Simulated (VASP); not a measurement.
# GaCuSe2 (P4/mmm) in VASP: a series of runs

Runs on GaCuSe2. Level: PBE0. Tasks: single point.

Program: VASP 6.6.1. These are calculated values, not measurements. Logs are shortened: lines on timing, memory, paths and dates and some standing lists are left out, and cuts for length are marked.

### 1 Starting point

It takes space group P4/mmm (No. 123, tetragonal). The conventional cell has a = 3.774 Å, b = 3.774 Å, c = 5.266 Å, α = 90.00°, β = 90.00°, γ = 90.00°. Se (site symmetry 4/mmm) is surrounded by 2 Ga at 2.63 Å and 4 Cu at 2.67 Å. Se (site symmetry 4/mmm) has 2 Cu at 2.63 Å and 4 Ga at 2.67 Å as nearest neighbours. Ga (site symmetry 4/mmm) has 6 Se at 2.63 to 2.67 Å as nearest neighbours. Cu (site symmetry 4/mmm) is surrounded by 6 Se at 2.63 to 2.67 Å.

Measurements of this composition are mostly on another form, of space group No. 122.

### 2 Single point, PBE0

File POSCAR:

```
GaCuSe2
1.0
    3.7744160000      0.0000000000      0.0000000000
    0.0000000000      3.7744160000      0.0000000000
    0.0000000000      0.0000000000      5.2658910000
Se Ga Cu
2 1 1
Direct
    0.5000000000      0.5000000000      0.0000000000
    0.0000000000      0.0000000000      0.5000000000
    0.5000000000      0.5000000000      0.5000000000
    0.0000000000      0.0000000000      0.0000000000
```

File INCAR.step1:

```
SYSTEM = GaCuSe2
PREC = Accurate
ENCUT = 350
EDIFF = 1E-5
ISMEAR = 0
SIGMA = 0.01
LREAL = .False.
LASPH = .True.
NELM = 100
ALGO = Normal
ISIF = 2
LWAVE = .True.
LCHARG = .False.
NBANDS = 26
NKRED = 1
GGA = PE
```

File INCAR.step2:

```
SYSTEM = GaCuSe2
PREC = Accurate
ENCUT = 350
EDIFF = 1E-6
ISMEAR = 0
SIGMA = 0.01
LREAL = .False.
LASPH = .True.
NELM = 100
ALGO = Normal
ISIF = 2
LWAVE = .False.
LCHARG = .False.
GGA = PE
LHFCALC = .True.
AEXX = 0.25
PRECFOCK = Fast
NBANDS = 26
NKRED = 1
ISTART = 1
```

File KPOINTS:

```
regular mesh
0
Gamma
  2 2 2
  0 0 0
```

Potentials or basis: VASP PAW PBE potentials, release 64 (Se, Ga_d, Cu).

Launch:

```bash
cat potpaw_PBE.64/Se/POTCAR potpaw_PBE.64/Ga_d/POTCAR potpaw_PBE.64/Cu/POTCAR > POTCAR
cp INCAR.step1 INCAR
mpirun -np 1 vasp_std > vasp.out
cp INCAR.step2 INCAR
mpirun -np 1 vasp_std > vasp.out
```

OUTCAR:

```text
SYSTEM = GaCuSe2
   PREC = Accurate
   ENCUT = 350
   EDIFF = 1E-6
   ISMEAR = 0
   LREAL = .False.
   LASPH = .True.
   NELM = 100
   ISIF = 2
   GGA = PE
   LHFCALC = .True.
   AEXX = 0.25
   PRECFOCK = Fast
   NKRED = 1
   ISTART = 1

 Found      6 irreducible k-points:

 Following reciprocal coordinates:
            Coordinates               Weight
  0.000000  0.000000  0.000000      1.000000
  0.500000  0.000000  0.000000      2.000000
  0.500000  0.500000  0.000000      1.000000
  0.000000  0.000000  0.500000      1.000000
  0.500000  0.000000  0.500000      2.000000
  0.500000  0.500000  0.500000      1.000000
   k-points           NKPTS =      6   k-points in BZ     NKDIM =      8   number of bands    NBANDS=     26
   number of dos      NEDOS =    301   number of ions     NIONS =      4
   total plane-waves  NPLWV =  18432
   dimension x,y,z NGX =    24 NGY =   24 NGZ =   32
   dimension x,y,z NGXF=    48 NGYF=   48 NGZF=   64
   ions per type =               2   1   1
   NGX,Y,Z   is equivalent  to a cutoff of  10.57, 10.57, 10.10 a.u.
   NGXF,Y,Z  is equivalent  to a cutoff of  21.14, 21.14, 20.21 a.u.
 SYSTEM =  GaCuSe2
   PREC   = accura    normal or accurate (medium, high low for compatibility)
   ISTART =      1    job   : 0-new  1-cont  2-samecut
   ICHARG =      0    charge: 1-file 2-atom 10-const
   ISPIN  =      1    spin polarized calculation?
   LNONCOLLINEAR =      F non collinear calculations
   LSORBIT =      F    spin-orbit coupling
   LASPH  =      T    aspherical Exc in radial PAW
   ENCUT  =  350.0 eV  25.72 Ry    5.07 a.u.   5.76  5.76  8.03*2*pi/ulx,y,z
   NELM   =    100;   NELMIN=  2; NELMDL=  0     # of ELM steps
   EDIFF  = 0.1E-05   stopping-criterion for ELM
   LREAL  =      F    real-space projection
   EDIFFG = 0.1E-04   stopping-criterion for IOM
   NSW    =      0    number of steps for IOM
   IBRION =     -1    ionic relax: 0-MD 1-quasi-New 2-CG
   NFREE  =      0    steps in history (QN), initial steepest desc. (CG)
   ISIF   =      2    stress and relaxation
   ISYM   =      3    0-nonsym 1-usesym 2-fastsym
   POTIM  = 0.5000    time-step for ionic-motion
   TEBEG  =    0.0;   TEEND  =   0.0 temperature during run
   PSTRESS=    0.0 pullay stress
   NELECT =      36.0000    total number of electrons
   NUPDOWN=      -1.0000    fix difference up-down
   EMIN   =  10.00;   EMAX   =-10.00  energy-range for DOS
   EFERMI =   0.00;   METHOD = LEGACY
   ISMEAR =     0;   SIGMA  =   0.01  broadening in eV -4-tet -1-fermi 0-gaus
   EFERMI_NEDOS =   21; number of points for ismear=-14 and -15
   IALGO  =     38    algorithm
   IMIX   =      1    mixing-type and parameters
     AMIX     =   0.40;   BMIX     =  1.00
     AMIX_MAG =   1.60;   BMIX_MAG =  1.00
  volume/ion in A,a.u.               =      18.75       126.56
  Fermi-wavevector in a.u.,A,eV,Ry     =   1.281697  2.422055 22.350915  1.642746
  Thomas-Fermi vector in A             =   2.414051
   LORBIT       =      0    0 simple, 1 ext, 2 COOP (PROOUT), +10 PAW based schemes
   GGA     = PE    functional components
   LHFCALC =     T    Hartree Fock is set to
   PRECFOCK=fast      Normal, Fast or Accurate (Low or Medium for compatibility)
   ENCUT4O =  -1.0   cutoff for four orbital integrals eV
   NKREDX  =     1    reduce k-point grid by
   NKREDY  =     1    reduce k-point grid by
   NKREDZ  =     1    reduce k-point grid by
   AEXX    =    0.2500 exact exchange contribution
   HFSCREEN=    0.0000 screening length (either q_TF or 0.3 A-1)
   HFSCREENC=   0.0000 screening length for correlation (either q_TF or 0.3 A-1)
   ENCUTFOCK=  -1.0 apply spherical cutoff to Coloumb kernel
   IVDW    =     0    specifies the selected vdW correction
   LEPSILON=     F    determine dielectric tensor
   LRPA    =     F    only Hartree local field effects (RPA)
 non-spin polarized calculation
 Gauss-broadening in eV      SIGMA  =   0.01
  energy-cutoff  :      350.00
  volume of cell :       75.02
 maximum number of plane-waves:      1136
 NGX is ok and might be reduce to    24
  NGX = 14; NGY = 14; NGZ = 20

 number of electron      36.0000031 magnetization

 Free energy of the ion-electron system (eV)
  ---------------------------------------------------
  ext. energy  EPLUGINS =         0.00000000
  ---------------------------------------------------
  free energy    TOTEN  =       -18.21389443 eV

  energy without entropy =      -18.21389443  energy(sigma->0) =      -18.21389443

 E-fermi :   5.1127     XC(G=0):  -8.3609

 val. band max:        4.9829637014   @ k =   0.5000   0.0000   0.5000
 cond. band min:       6.3016214688   @ k =   0.5000   0.0000   0.5000
 fundamental gap:      1.3186577674
 Fermi energy:         5.1126891136

 k-point     1 :       0.0000    0.0000    0.0000
  band No.  band energies     occupation
      1     -13.7898      2.00000
      2     -13.7057      2.00000
      3     -13.6831      2.00000
      4     -13.6319      2.00000
      5     -13.6319      2.00000
      6     -11.6230      2.00000
[... 18 lines left out ...]
     25      14.2920      0.00000
     26      14.8876      0.00000

 k-point     2 :       0.5000    0.0000    0.0000
  band No.  band energies     occupation
      1     -13.7421      2.00000
      2     -13.7401      2.00000
      3     -13.6588      2.00000
      4     -13.6455      2.00000
      5     -13.6302      2.00000
      6     -10.3012      2.00000
[... 18 lines left out ...]
     25      13.4577      0.00000
     26      13.6464      0.00000

 k-point     3 :       0.5000    0.5000    0.0000
  band No.  band energies     occupation
      1     -13.8740      2.00000
      2     -13.7220      2.00000
      3     -13.6418      2.00000
      4     -13.6418      2.00000
      5     -13.6330      2.00000
      6      -9.4384      2.00000
[... 18 lines left out ...]
     25      16.1140      0.00000
     26      18.7726      0.00000

 k-point     4 :       0.0000    0.0000    0.5000
  band No.  band energies     occupation
      1     -13.7678      2.00000
      2     -13.7056      2.00000
      3     -13.6833      2.00000
      4     -13.6335      2.00000
      5     -13.6335      2.00000
      6     -11.0145      2.00000
[... 18 lines left out ...]
     25      13.6108      0.00000
     26      13.6979      0.00000

 k-point     5 :       0.5000    0.0000    0.5000
  band No.  band energies     occupation
      1     -13.7401      2.00000
      2     -13.7127      2.00000
      3     -13.6550      2.00000
      4     -13.6480      2.00000
      5     -13.6322      2.00000
      6     -10.2009      2.00000
[... 18 lines left out ...]
     25      12.0567      0.00000
     26      14.5477      0.00000

 k-point     6 :       0.5000    0.5000    0.5000
  band No.  band energies     occupation
      1     -13.8721      2.00000
      2     -13.6889      2.00000
      3     -13.6435      2.00000
      4     -13.6435      2.00000
      5     -13.6328      2.00000
      6      -9.3533      2.00000
[... 18 lines left out ...]
     25      13.9861      0.00000
     26      13.9861      0.00000

------------------------ aborting loop because EDIFF is reached ----------------------------------------

  FORCE on cell =-STRESS in cart. coord.  units (eV):
  Direction    XX          YY          ZZ          XY          YZ          ZX
  --------------------------------------------------------------------------------------
  -------------------------------------------------------------------------------------
  Total        4.2318486      4.2318486     -7.0014758      0.0000000      0.0000000     -0.0000000
  in kB       90.3793707     90.3793707   -149.5301533      0.0000000      0.0000000     -0.0000000
  external PRESSURE =      10.4095294 kB  Pullay stress =       0.0000000 kB

 VOLUME and BASIS-vectors are now :
 -----------------------------------------------------------------------------
  energy-cutoff  :      350.00
  volume of cell :       75.02
      direct lattice vectors                 reciprocal lattice vectors
     3.774416000  0.000000000  0.000000000     0.264941649  0.000000000  0.000000000
     0.000000000  3.774416000  0.000000000     0.000000000  0.264941649  0.000000000
     0.000000000  0.000000000  5.265891000     0.000000000  0.000000000  0.189901386

 POSITION                                       TOTAL-FORCE (eV/Angst)
 -----------------------------------------------------------------------------------
      1.88721      1.88721      0.00000         0.000000      0.000000      0.000000
      0.00000      0.00000      2.63295         0.000000      0.000000      0.000000
      1.88721      1.88721      2.63295         0.000000      0.000000      0.000000
      0.00000      0.00000      0.00000         0.000000      0.000000      0.000000
 -----------------------------------------------------------------------------------
    total drift:                               -0.000020      0.000009      0.000011

  FREE ENERGIE OF THE ION-ELECTRON SYSTEM (eV)
  ---------------------------------------------------
  free  energy   TOTEN  =       -18.2138944327 eV

  energy  without entropy=      -18.2138944327  energy(sigma->0) =      -18.21389443
```

Run time: 72 s. Hardware: 1 thread of Intel Xeon Platinum 8488C (Sapphire Rapids), shared host; peak memory 0.15 GiB.

These settings aren't checked as converged: the numbers below hold their error.

Results:

```yaml
Free_energy: -18.2139 eV
Pressure: 1.0 GPa
Band_gap_on_the_k_mesh: none (metal or under the smearing width)
```

Caveat: the k mesh is coarse (spacing up to 0.83 Å⁻¹), so the values aren't converged, least of all with exact exchange; the cutoff is under 1.25 times the usual one of these potentials, so pressure, stress and relaxed cells hold a basis-set (Pulay) error; the PAW data sets were made with another functional, which shifts forces and pressure a little; the run has no spin polarisation.

### 3 Single point, PBE0

POSCAR is that of step 2.

INCAR.step1 is that of step 2.

INCAR.step2, as its differences from that of step 2:

```diff
@@ -16,3 +16,3 @@
 AEXX = 0.25
-PRECFOCK = Fast
+PRECFOCK = Low
 NBANDS = 26
```

File KPOINTS:

```
regular mesh
0
Gamma
  3 3 2
  0 0 0
```

Potentials or basis: VASP PAW PBE potentials, release 64 (Se, Ga_d, Cu).

Launch:

```bash
cat potpaw_PBE.64/Se/POTCAR potpaw_PBE.64/Ga_d/POTCAR potpaw_PBE.64/Cu/POTCAR > POTCAR
cp INCAR.step1 INCAR
mpirun -np 1 vasp_std > vasp.out
cp INCAR.step2 INCAR
mpirun -np 1 vasp_std > vasp.out
```

OUTCAR:

```text
SYSTEM = GaCuSe2
   PREC = Accurate
   ENCUT = 350
   EDIFF = 1E-6
   ISMEAR = 0
   LREAL = .False.
   LASPH = .True.
   NELM = 100
   ISIF = 2
   GGA = PE
   LHFCALC = .True.
   AEXX = 0.25
   PRECFOCK = Low
   NKRED = 1
   ISTART = 1

 Found      6 irreducible k-points:

 Following reciprocal coordinates:
            Coordinates               Weight
  0.000000  0.000000  0.000000      1.000000
  0.333333  0.000000  0.000000      4.000000
  0.333333  0.333333  0.000000      4.000000
  0.000000  0.000000  0.500000      1.000000
  0.333333  0.000000  0.500000      4.000000
  0.333333  0.333333  0.500000      4.000000
   k-points           NKPTS =      6   k-points in BZ     NKDIM =     18   number of bands    NBANDS=     26
   number of dos      NEDOS =    301   number of ions     NIONS =      4
   total plane-waves  NPLWV =  18432
   dimension x,y,z NGX =    24 NGY =   24 NGZ =   32
   dimension x,y,z NGXF=    48 NGYF=   48 NGZF=   64
   ions per type =               2   1   1
   NGX,Y,Z   is equivalent  to a cutoff of  10.57, 10.57, 10.10 a.u.
   NGXF,Y,Z  is equivalent  to a cutoff of  21.14, 21.14, 20.21 a.u.
 SYSTEM =  GaCuSe2
   PREC   = accura    normal or accurate (medium, high low for compatibility)
   ISTART =      1    job   : 0-new  1-cont  2-samecut
   ICHARG =      0    charge: 1-file 2-atom 10-const
   ISPIN  =      1    spin polarized calculation?
   LNONCOLLINEAR =      F non collinear calculations
   LSORBIT =      F    spin-orbit coupling
   LASPH  =      T    aspherical Exc in radial PAW
   ENCUT  =  350.0 eV  25.72 Ry    5.07 a.u.   5.76  5.76  8.03*2*pi/ulx,y,z
   NELM   =    100;   NELMIN=  2; NELMDL=  0     # of ELM steps
   EDIFF  = 0.1E-05   stopping-criterion for ELM
   LREAL  =      F    real-space projection
   EDIFFG = 0.1E-04   stopping-criterion for IOM
   NSW    =      0    number of steps for IOM
   IBRION =     -1    ionic relax: 0-MD 1-quasi-New 2-CG
   NFREE  =      0    steps in history (QN), initial steepest desc. (CG)
   ISIF   =      2    stress and relaxation
   ISYM   =      3    0-nonsym 1-usesym 2-fastsym
   POTIM  = 0.5000    time-step for ionic-motion
   TEBEG  =    0.0;   TEEND  =   0.0 temperature during run
   PSTRESS=    0.0 pullay stress
   NELECT =      36.0000    total number of electrons
   NUPDOWN=      -1.0000    fix difference up-down
   EMIN   =  10.00;   EMAX   =-10.00  energy-range for DOS
[... 19 lines left out ...]
   HFSCREEN=    0.0000 screening length (either q_TF or 0.3 A-1)
   HFSCREENC=   0.0000 screening length for correlation (either q_TF or 0.3 A-1)
   ENCUTFOCK=  -1.0 apply spherical cutoff to Coloumb kernel
   IVDW    =     0    specifies the selected vdW correction
   LEPSILON=     F    determine dielectric tensor
   LRPA    =     F    only Hartree local field effects (RPA)
 non-spin polarized calculation
 Gauss-broadening in eV      SIGMA  =   0.01
  energy-cutoff  :      350.00
  volume of cell :       75.02
 maximum number of plane-waves:      1120
 NGX is ok and might be reduce to    24
  NGX = 14; NGY = 14; NGZ = 20

 number of electron      36.0000031 magnetization

 Free energy of the ion-electron system (eV)
  ---------------------------------------------------
  ext. energy  EPLUGINS =         0.00000000
  ---------------------------------------------------
  free energy    TOTEN  =       -18.57189446 eV

  energy without entropy =      -18.57089579  energy(sigma->0) =      -18.57139512

 E-fermi :   4.7302     XC(G=0):  -8.3868

 val. band max:        4.7254534949   @ k =   0.3333   0.0000   0.0000
 cond. band min:       5.6553157552   @ k =   0.3333   0.0000   0.5000
 fundamental gap:      0.9298622603
 Fermi energy:         4.7302228576

 k-point     1 :       0.0000    0.0000    0.0000
  band No.  band energies     occupation
      1     -13.6237      2.00000
      2     -13.5064      2.00000
      3     -13.4829      2.00000
      4     -13.4520      2.00000
      5     -13.4520      2.00000
      6     -11.7001      2.00000
[... 163 lines left out ...]
     25      13.7332      0.00000
     26      14.4307      0.00000

------------------------ aborting loop because EDIFF is reached ----------------------------------------

  FORCE on cell =-STRESS in cart. coord.  units (eV):
  Direction    XX          YY          ZZ          XY          YZ          ZX
  --------------------------------------------------------------------------------------
  -------------------------------------------------------------------------------------
  Total        1.0542191      1.0542191     -4.5785914      0.0000000      0.0000000      0.0000000
  in kB       22.5149024     22.5149024    -97.7847384      0.0000000      0.0000000      0.0000000
  external PRESSURE =     -17.5849778 kB  Pullay stress =       0.0000000 kB

 VOLUME and BASIS-vectors are now :
 -----------------------------------------------------------------------------
  energy-cutoff  :      350.00
  volume of cell :       75.02
      direct lattice vectors                 reciprocal lattice vectors
     3.774416000  0.000000000  0.000000000     0.264941649  0.000000000  0.000000000
     0.000000000  3.774416000  0.000000000     0.000000000  0.264941649  0.000000000
     0.000000000  0.000000000  5.265891000     0.000000000  0.000000000  0.189901386

 POSITION                                       TOTAL-FORCE (eV/Angst)
 -----------------------------------------------------------------------------------
      1.88721      1.88721      0.00000         0.000000      0.000000      0.000000
      0.00000      0.00000      2.63295         0.000000      0.000000      0.000000
      1.88721      1.88721      2.63295         0.000000      0.000000      0.000000
      0.00000      0.00000      0.00000         0.000000      0.000000      0.000000
 -----------------------------------------------------------------------------------
    total drift:                                0.000002      0.000004      0.000006

  FREE ENERGIE OF THE ION-ELECTRON SYSTEM (eV)
  ---------------------------------------------------
  free  energy   TOTEN  =       -18.5718944624 eV

  energy  without entropy=      -18.5708957870  energy(sigma->0) =      -18.57139512
```

OSZICAR.step1:

```text
N       E                     dE             d eps       ncg     rms          rms(c)
DAV:   1     0.237221553711E+03    0.23722E+03   -0.13265E+04   314   0.148E+03
DAV:   2     0.921490244896E+01   -0.22801E+03   -0.21626E+03   344   0.349E+02
DAV:   3    -0.149219994223E+02   -0.24137E+02   -0.23327E+02   374   0.109E+02
DAV:   4    -0.158205975411E+02   -0.89860E+00   -0.89082E+00   400   0.211E+01
DAV:   5    -0.158467691262E+02   -0.26172E-01   -0.26157E-01   382   0.374E+00    0.118E+01
DAV:   6    -0.179666924300E+02   -0.21199E+01   -0.45668E+01   376   0.960E+01    0.110E+01
DAV:   7    -0.146524179294E+02    0.33143E+01   -0.80732E+00   370   0.562E+01    0.368E+00
DAV:   8    -0.144354146031E+02    0.21700E+00   -0.19369E+00   494   0.272E+01    0.158E+00
DAV:   9    -0.144323232006E+02    0.30914E-02   -0.29856E-01   484   0.789E+00    0.111E+00
DAV:  10    -0.144367080570E+02   -0.43849E-02   -0.83191E-02   406   0.630E+00    0.788E-01
DAV:  11    -0.144268852087E+02    0.98228E-02   -0.20442E-02   410   0.321E+00    0.282E-01
DAV:  12    -0.144254331658E+02    0.14520E-02   -0.28569E-03   478   0.832E-01    0.116E-01
DAV:  13    -0.144252515324E+02    0.18163E-03   -0.81937E-04   468   0.395E-01    0.360E-02
DAV:  14    -0.144252710037E+02   -0.19471E-04   -0.83705E-05   414   0.970E-02    0.244E-02
DAV:  15    -0.144252688650E+02    0.21387E-05   -0.79796E-06   208   0.314E-02
   1 F= -.14425269E+02 E0= -.14424649E+02  d E =-.123959E-02
```

It took 2.2 min on 1 thread of Intel Xeon Platinum 8488C (Sapphire Rapids), shared host; peak memory 0.15 GiB.

These settings aren't checked as converged: the numbers below hold their error.

What came out:

```
Free energy            : -18.5719 eV
Pressure               : -1.8 GPa
Band gap on the k mesh : none (metal or under the smearing width)
```

Caveat: the k mesh is coarse (spacing up to 0.60 Å⁻¹), so the values aren't converged, least of all with exact exchange; the cutoff is under 1.25 times the usual one of these potentials, so pressure, stress and relaxed cells hold a basis-set (Pulay) error; the PAW data sets were made with another functional, which shifts forces and pressure a little; the run has no spin polarisation.

(Continued in part 2 of 2.)
